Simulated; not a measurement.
**Ta$_{2}$Si: what symmetry allows forces and stress to be**

```xyz
6
Lattice="-3.0079 2.9480 2.4362 3.0079 -2.9480 2.4362 3.0079 2.9480 -2.4362" Properties=species:S:1:pos:R:3 pbc="T T T"
Ta    2.1550    1.2262    2.4236
Ta   -0.8529    1.7218    2.4236
Ta    0.8529    1.7218   -0.0126
Ta    3.8608    1.2262   -0.0126
Si    0.0000    0.0000    1.2433
Si    0.0000    0.0000    3.6795
```

Theory: DFT PBE, scalar-relativistic, plane waves, PAW.

Plane waves to 420 eV, a k mesh through Γ of 8×8×8 on the computed 6-atom cell and Gaussian smearing (0.10 eV); no spin polarisation.

This distorted cell has space group Iba2, with 4 operations.

Problem. Without a calculation: in which directions can each atom feel a force?

Solution. A force must be left unchanged by every operation that keeps its atom in place, so it lies in the space that those operations leave fixed. Atoms that the group maps onto each other feel forces of one size.
```
atom site symmetry operations at the site equivalent to atom allowed force (Cartesian)
 Ta1              1                       1                   1              any direction
 Ta2              1                       1                   1              any direction
 Ta3              1                       1                   1              any direction
 Ta4              1                       1                   1              any direction
 Si5            ..2                       2                   5   along (0.00, 0.00, 1.00)
 Si6            ..2                       2                   5   along (0.00, 0.00, 1.00)
```

That leaves 4 independent force components of 18, tied by 1 condition that the forces sum to zero, so 3 remain. A relaxation in this cell that keeps the symmetry moves the atoms in these directions alone.

Problem. And the stress tensor?

Solution. It must be invariant under the point group, which leaves 3 independent components: yz, xz, xy vanish.

Problem. Do the computed values obey this?

Solution. Yes. Forces (eV/Å):
```
Ta1 -3.202 -9.055  0.353
Ta2 -3.202  9.055  0.353
Ta3  3.202  9.055  0.353
Ta4  3.202 -9.055  0.353
Si5  0.000  0.000 -0.705
Si6  0.000  0.000 -0.705
```

Stress (GPa, compression positive, xx yy zz yz xz xy): 25.15 85.08 53.96 0.00 0.00 0.00. The program imposes the same operations on density, forces and stress, so this confirms the analysis and is no independent test of the calculation.

Spin–orbit coupling is left out, which can shift energies with elements as heavy as these.

The PBE single point behind this (6 atoms in its input) took 24 s of wall time on one thread (processor not recorded). The program was a development build.
